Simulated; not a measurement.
This script for a relaxation of cell and ions of NbRu, space group Pm-3m with the Python package of the program (0.2.0) holds a mistake.

Script `run_vcrelax.py`:
```python
'''Variable-cell relaxation of NbRu.'''

import dft as az
from ase import Atoms
from ase.data import atomic_numbers
from ase.io import write
import numpy as np
from pymatgen.core import Lattice, Structure
from pymatgen.io.ase import AseAtomsAdaptor
import spglib

def edges_and_angles(cell):
    cell = np.asarray(cell)
    a, b, c = np.linalg.norm(cell, axis=1)
    cosines = cell[1] @ cell[2] / (b * c), cell[0] @ cell[2] / (a * c), cell[0] @ cell[1] / (a * b)
    return (a, b, c, *np.degrees(np.arccos(cosines)))


def main() -> None:
    pmg_structure = Structure(
        Lattice([(3.184, 0.0, 0.0), (0.0, 3.184, 0.0), (0.0, 0.0, 3.184)]),
        ['Nb', 'Ru'],
        [
            (0.0, 0.0, 0.0),
            (0.5, 0.5, 0.5),
        ],
    )
    cell = az.Crystal.from_ase(AseAtomsAdaptor.get_atoms(pmg_structure))

    # part of the cell is held
    model = (
        cell.calculation()
        .occupations(az.OccupationsMethod.FERMI_DIRAC, width=0.05)
        .kpoints(7, 7, 7)
        .functional('r2scan')
        .basis(500)
        .relax(max_steps=30, fix_cell=['c', 'angles'], stress_tolerance=0.05)
    )
    steps = []


    def follow(event):
        if event['event'] != 'relax_step':
            return
        row = event['data']
        steps.append(row)
        print(f'step {row["step"]:3d}  E = {row["lagrangian_ev"]:.5f} eV  Fmax = {row["allowed_force_max_ev_ang"]:.4f} eV/A  P = {row["pressure_gpa"]:.3f} GPa')


    res = model.session().plan(threads=1).execute(on_event=follow)
    r = res.report

    first, last = steps[0], steps[-1]
    symbols = [site.symbol for site in res.lattice.sites]
    print(f'energy gained {first["lagrangian_ev"] - last["lagrangian_ev"]:.4f} eV in {len(steps) - 1} steps')
    for label, vectors in (('before', first['cell_ang']), ('after', res.lattice.cell_ang)):
        print(label, 'a b c (A) {:.4f} {:.4f} {:.4f}  angles {:.2f} {:.2f} {:.2f}'.format(*edges_and_angles(vectors)), f' V = {abs(np.linalg.det(vectors)):.3f} A^3')
    print('final stress xx yy zz (GPa, compression positive):', np.round(np.diag(r['stress_gpa']), 3) + 0.0)

    relaxed = Atoms(symbols, positions=[site.position_ang for site in res.lattice.sites], cell=res.lattice.cell_ang, pbc=True)
    write('relaxed.cif', relaxed, format='cif')

    change = np.array(last['positions_ang']) @ np.linalg.inv(last['cell_ang']) - np.array(first['positions_ang']) @ np.linalg.inv(first['cell_ang'])
    moved = np.linalg.norm(change @ np.array(last['cell_ang']), axis=1)
    print('displacement within the cell, strain taken out (A):', ' '.join(f'{s}:{d:.3f}' for s, d in zip(symbols, moved)))

    print('atom   start x y z (A)              end x y z (A)')
    for symbol, a, b in zip(symbols, first['positions_ang'], last['positions_ang']):
        print(f'{symbol:3s}', ' '.join(f'{v:8.4f}' for v in a), '  ', ' '.join(f'{v:8.4f}' for v in b))

    fractions = [site.position_frac for site in res.lattice.sites]
    numbers = [atomic_numbers[s] for s in symbols]
    for tolerance in (1e-3, 1e-2, 1e-1):
        print(f'space group at {tolerance} A:', spglib.get_spacegroup((res.lattice.cell_ang, fractions, numbers), symprec=tolerance))

    energy = r['free_energy_ev']
    print('NbRu: {:.6f} eV = {:.6f} Ry = {:.6f} Ha'.format(energy, energy / 13.605693, energy / 27.211386))
    print('Fermi level {:.4f} eV, {} k-points, {} symmetry operations'.format(r.fermi_energy_ev, r['n_kpoints'], r['n_symmetry_ops']))


if __name__ == '__main__':
    main()
```

```console
$ python run_vcrelax.py
DeckWarning: crystal.symmetry: narrowed to the stabiliser of the fixed cell quantities (relax.cell.fix) — unitary ops 48 → 16. The narrowing is safe, since a smaller group never makes results wrong: the run goes on under it, on as many k-points as the starting group would need, or more. Excluded: 32 operations that would move a fixed cell quantity at a test strain (relax.cell.fix fixes c, alpha, beta, gamma). The cell can leave their symmetry as it relaxes.
step   1  E = -10454.77388 eV  Fmax = 0.0000 eV/A  P = -5.939 GPa
step   2  E = -10454.74169 eV  Fmax = 0.0000 eV/A  P = 12.402 GPa
step   3  E = -10454.78931 eV  Fmax = 0.0000 eV/A  P = -0.332 GPa
step   4  E = -10454.78937 eV  Fmax = 0.0000 eV/A  P = -0.028 GPa
step   5  E = -10454.78885 eV  Fmax = 0.0000 eV/A  P = -0.039 GPa
energy gained 0.0150 eV in 4 steps
before a b c (A) 3.1840 3.1840 3.1840  angles 90.00 90.00 90.00  V = 32.279 A^3
after a b c (A) 3.1446 3.1446 3.1840  angles 90.00 90.00 90.00  V = 31.485 A^3
final stress xx yy zz (GPa, compression positive): [-0.005 -0.005 -0.108]
displacement within the cell, strain taken out (A): Nb:0.000 Ru:0.000
atom   start x y z (A)              end x y z (A)
Nb    0.0000   0.0000   0.0000     -0.0000  -0.0000   0.0000
Ru    1.5920   1.5920   1.5920      1.5723   1.5723   1.5920
space group at 0.001 A: P4/mmm (123)
space group at 0.01 A: P4/mmm (123)
space group at 0.1 A: Pm-3m (221)
NbRu: -10454.788848 eV = -768.412814 Ry = -384.206407 Ha
Traceback (most recent call last):
  File "run_vcrelax.py", line 82, in <module>
    main()
    ~~~~^^
  File "run_vcrelax.py", line 78, in main
    print('Fermi level {:.4f} eV, {} k-points, {} symmetry operations'.format(r.fermi_energy_ev, r['n_kpoints'], r['n_symmetry_ops']))
                                                                              ^^^^^^^^^^^^^^^^^
AttributeError: 'dict' object has no attribute 'fermi_energy_ev'
```
(Warnings from the package without file and line.)

Why does it end like this?

The fault: the report is a dict and is read by key. The change:

```diff
--- before
+++ after
@@ -77,3 +77,3 @@
     print('NbRu: {:.6f} eV = {:.6f} Ry = {:.6f} Ha'.format(energy, energy / 13.605693, energy / 27.211386))
-    print('Fermi level {:.4f} eV, {} k-points, {} symmetry operations'.format(r.fermi_energy_ev, r['n_kpoints'], r['n_symmetry_ops']))
+    print('Fermi level {:.4f} eV, {} k-points, {} symmetry operations'.format(r['fermi_energy_ev'], r['n_kpoints'], r['n_symmetry_ops']))
```

After the fix:

```console
$ python run_vcrelax.py
DeckWarning: crystal.symmetry: narrowed to the stabiliser of the fixed cell quantities (relax.cell.fix) — unitary ops 48 → 16. The narrowing is safe, since a smaller group never makes results wrong: the run goes on under it, on as many k-points as the [...]
step   1  E = -10454.77388 eV  Fmax = 0.0000 eV/A  P = -5.939 GPa
step   2  E = -10454.74169 eV  Fmax = 0.0000 eV/A  P = 12.402 GPa
step   3  E = -10454.78931 eV  Fmax = 0.0000 eV/A  P = -0.332 GPa
step   4  E = -10454.78937 eV  Fmax = 0.0000 eV/A  P = -0.028 GPa
step   5  E = -10454.78885 eV  Fmax = 0.0000 eV/A  P = -0.039 GPa
energy gained 0.0150 eV in 4 steps
before a b c (A) 3.1840 3.1840 3.1840  angles 90.00 90.00 90.00  V = 32.279 A^3
after a b c (A) 3.1446 3.1446 3.1840  angles 90.00 90.00 90.00  V = 31.485 A^3
final stress xx yy zz (GPa, compression positive): [-0.005 -0.005 -0.108]
displacement within the cell, strain taken out (A): Nb:0.000 Ru:0.000
atom   start x y z (A)              end x y z (A)
Nb    0.0000   0.0000   0.0000     -0.0000  -0.0000   0.0000
Ru    1.5920   1.5920   1.5920      1.5723   1.5723   1.5920
space group at 0.001 A: P4/mmm (123)
space group at 0.01 A: P4/mmm (123)
space group at 0.1 A: Pm-3m (221)
NbRu: -10454.788848 eV = -768.412814 Ry = -384.206407 Ha
Fermi level 21.1336 eV, 40 k-points, 16 symmetry operations
```
(Warnings from the package without file and line, shortened.)

It writes `relaxed.cif`:
```cif
data_image0
_chemical_formula_structural       NbRu
_chemical_formula_sum              "Nb1 Ru1"
_cell_length_a       3.1446150810006137
_cell_length_b       3.1446150810006137
_cell_length_c       3.184
_cell_angle_alpha    90.0
_cell_angle_beta     90.0
_cell_angle_gamma    90.0

_space_group_name_H-M_alt    "P 1"
_space_group_IT_number       1

loop_
  _space_group_symop_operation_xyz
  'x, y, z'

loop_
  _atom_site_type_symbol
  _atom_site_label
  _atom_site_symmetry_multiplicity
  _atom_site_fract_x
  _atom_site_fract_y
  _atom_site_fract_z
  _atom_site_occupancy
  Nb  Nb1       1.0  0.0  0.0  0.0  1.0000
  Ru  Ru1       1.0  0.49999999999999994  0.49999999999999994  0.5  1.0000
```

Caveats:
- Absolute energies stand on the zero of these potentials, so only differences at equal settings mean something. A total without «per atom» is that of the cell as typed.
- No spin polarisation was allowed.
- Forces vanish by symmetry, so the ions can't move, and the end may be a saddle.
- Part of the cell is held or a pressure is applied, so the end point needn't be the zero-pressure lattice.
- For a metal this k-point mesh is coarse: on a finer one energies can move by several to tens of meV an atom and pressures by half a GPa or more, differences at one mesh by less.
- The zero of the levels is a convention of the potentials, so an absolute Fermi energy is no work function.
- Energies along a relaxation are free energies. Rows at an unchanged volume are solved on a plane-wave basis chosen afresh for that cell, so the energy jumps there and such rows are no steps of the walk.
- This is a high-temperature or high-pressure form, not the ambient phase.
- The cell relaxed to the group P4/mmm; tensors and edges are in the axes of the typed cell.
- The starting cell is as deposited in a crystallographic database; the results hold for this polymorph, which needn't be the stable one.
- Hardware and time: 10 s on 1 thread of Intel(R) Xeon(R) 6975P-C (Granite Rapids), on a shared host, peak memory 0.55 GiB.

(Lines on the test bed's own set-up are left out of the output.)
